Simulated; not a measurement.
A calculation with the unnamed code. Plane-wave DFT: natural occupations of the f shells on orthogonalised atomic orbitals at the end of the run, rising, by spin; atoms or cell relaxed as the task says.

```
cell
1.0
    -4.8086    0.0000    0.0000
    -2.4043   -4.1644    0.0000
    -2.4043   -1.3881    8.7498
Ho Al O
1 7 12
Direct
  0.4410 0.4410 0.6770
  0.9278 0.9278 0.2166
  0.3265 0.3265 0.0205
  0.8274 0.8274 0.5179
  0.1744 0.1744 0.4769
  0.6755 0.6755 0.9735
  0.0712 0.0712 0.7864
  0.5761 0.5761 0.2717
  0.1910 0.8667 0.3724
  0.6810 0.3648 0.8833
  0.6180 0.9337 0.1307
  0.0405 0.4418 0.6270
  0.8667 0.5699 0.3724
  0.3648 0.0710 0.8833
  0.5699 0.1910 0.3724
  0.0710 0.6810 0.8833
  0.9337 0.3176 0.1307
  0.4418 0.8908 0.6270
  0.3176 0.6180 0.1307
  0.8908 0.0405 0.6270
```

Starting moments (μB): Ho 4; others 0.

cell charge: -1 e
spin: collinear
scf start: searched state
lower state search: off
functional: PBE
wave cutoff: 420 eV
k mesh: 3, 3, 3
k shift: 0, 0, 0 mesh steps
gaussian smearing: 0.02 eV
task: relax atoms

| hubbard element | hubbard shell | hubbard u eff (eV) |
| --- | --- | --- |
| Ho | f | 3 |

Results:

| shell atom | shell element | shell spin | shell occupation 1 (e) | shell occupation 2 (e) | shell occupation 3 (e) | shell occupation 4 (e) | shell occupation 5 (e) | shell occupation 6 (e) | shell occupation 7 (e) |
| --- | --- | --- | --- | --- | --- | --- | --- | --- | --- |
| 1 | Ho | up | 0.99 | 0.99 | 0.99 | 1 | 1 | 1 | 1 |
| 1 | Ho | down | 0.01 | 0.01 | 0.01 | 0.97 | 0.99 | 0.99 | 1 |

Caveats: bands were filled unevenly over the k points at some point of the run; open f or d shells may hold a state above the lowest; the supercell is small; a known weakness of the program can leave open 4f or 5f shells on a higher state.

Time and hardware: 5 timed runs behind this took 1.7 to 76 s of wall time each (median 12 s), on 8 threads of Intel Xeon. For example: PBE single point (20 atoms), 1.7 s; PBE cell relaxation (10 atoms), 11 s; PBE+U relaxation (20 atoms), 42 s; PBE phonon run, 76 s. Launch command: `dft run input.yaml --threads 8 --pin off --max-ram 14336MiB --backend cpu --events-out ev --progress --plain --runs-dir out`. Each time covers all that its run computed. The hosts were shared, so the times are rough. The program was a development build.
